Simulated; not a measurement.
Crystal: MnCrAs.

```
As Mn Cr
1.0
     3.57799    0.00000    0.00000
     0.00000    3.57799    0.00000
     0.00000    0.00000    6.12627
As Mn Cr
2 2 2
Direct
  0.50000 0.00000 0.72806
  0.00000 0.50000 0.27194
  0.50000 0.50000 0.00000
  0.00000 0.00000 0.00000
  0.50000 0.00000 0.33471
  0.00000 0.50000 0.66529
```

The cell comes from a database or a generator and needn't be the stable form of this composition.

```yaml
Program: an electronic-structure code
Task: single point
Functional: PBEsol
Potentials_or_basis: built-in PAW
Cutoff: "420 eV (not typed: the program's choice for these potentials)"
k_mesh: 8 × 8 × 5
Occupations: fermi-dirac, width 0.05 eV
Spin: collinear spin, ferromagnetic start
Starting_moments: "[0.0, 0.0, 4.0, 4.0, 3.0, 3.0] μB"
```

On this cell: pressure -4.1 GPa; largest force 0.134 eV/Å; net moment 0.09 μB per cell; site moments As +0.02; Mn +1.89; Cr -1.79 μB; band gap on the k mesh none (metal or under the smearing width).

The same run follows on a disturbed copy (atoms moved at random, drawn with an rms of 0.05 Å):

```
CELL_PARAMETERS angstrom
3.57799 0.00000 0.00000
0.00000 3.57799 0.00000
0.00000 0.00000 6.12627
ATOMIC_POSITIONS crystal
As 0.51031 0.98837 0.72801
As 0.98627 0.48546 0.27611
Mn 0.50506 0.47616 0.99980
Mn 0.98956 0.98750 0.99446
Cr 0.49803 0.98798 0.34042
Cr 0.99836 0.49488 0.65927
```

Problem. What changes?

Solution. The energy (extrapolated to zero smearing) moves by +15.4 meV/atom; pressure -3.7 GPa; largest force 0.987 eV/Å; net moment 0.21 μB per cell; site moments As +0.02; Mn +1.94, +1.92; Cr -1.78, -1.73 μB; band gap on the k mesh none (metal or under the smearing width).

Forces on the atoms (eV/Å):
```
As  -0.640 -0.091 -0.203
As   0.531  0.085 -0.554
Mn  -0.655  0.458  0.068
Mn   0.762 -0.260  0.571
Cr  -0.256 -0.066 -0.467
Cr   0.258 -0.126  0.586
```

Stress tensor (GPa, compression positive):
```
-4.69 -0.14  1.53
-0.14 -5.20  0.67
 1.53  0.67 -1.07
```

Caveats: the PAW data sets come from PBE, with cores solved anew for the run's functional, which leaves a small shift of forces and pressure; the starting moments weren't kept.

Cost: of two timed runs behind this (PBEsol single point; inputs of 6 atoms), the shorter took 2.7 min of wall time and the longer 3.3 min, on 1 to 2 threads of AMD EPYC 7R43 (Zen 3) or Intel Xeon at 2.3 GHz. Launch command of the longer: `dft run input.yaml --threads 2 --pin off --max-ram 5632MiB --backend cpu --events-out ev --progress --plain --runs-dir out`. The hosts were shared, and the program was a development build.
